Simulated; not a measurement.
## PbO (Litharge): the effect of functional

The system is PbO (Litharge).

```
Pb O
1.0
     3.90855    0.00000    0.00000
     0.00000    3.90855    0.00000
     0.00000    0.00000    4.90773
Pb O
2 2
Direct
  0.50000 0.00000 0.76000
  0.00000 0.50000 0.24000
  0.50000 0.50000 0.00000
  0.00000 0.00000 0.00000
```

The cell isn't the ideal one: volume scaled by 0.94.

Alike in all runs:

- Program: an electronic-structure code
- Task: single point
- Potentials or basis: all-electron LAPW, scalar-relativistic
- Basis error allowed: 0.002 eV/atom
- k mesh: 7 × 7 × 6
- Occupations: fermi-dirac, width 0.05 eV
- Spin: no spin polarisation

```tsv
functional	cutoff	gap on the mesh (eV)	pressure (GPa)	largest force (eV/Å)
LDA	307 eV (chosen from the basis error)	?	?	?
PBEsol	307 eV (chosen from the basis error)	1.26	4.8	0.53
r2SCAN	308 eV (chosen from the basis error)	1.60	5.7	0.48
```

What does the run with functional LDA give?

gap on the mesh 1.29 eV; pressure 1.9 GPa; largest force 0.24 eV/Å.

Caveats: spin-orbit coupling is left out, which as a rule narrows the gap of such compounds by several tenths of an eV; an odd mesh through Γ misses points on the zone boundary, where band edges often lie.

Wall time of the runs with 4 atoms in the input: LDA single point, 33 s on 2 threads of Arm Neoverse V2; r2SCAN single point, 38 s on 2 threads of Arm Neoverse V2; PBEsol single point, 39 s on 2 threads of Arm Neoverse V1. Each time covers all that its run computed. The hosts were shared with other jobs. The program was a development build.
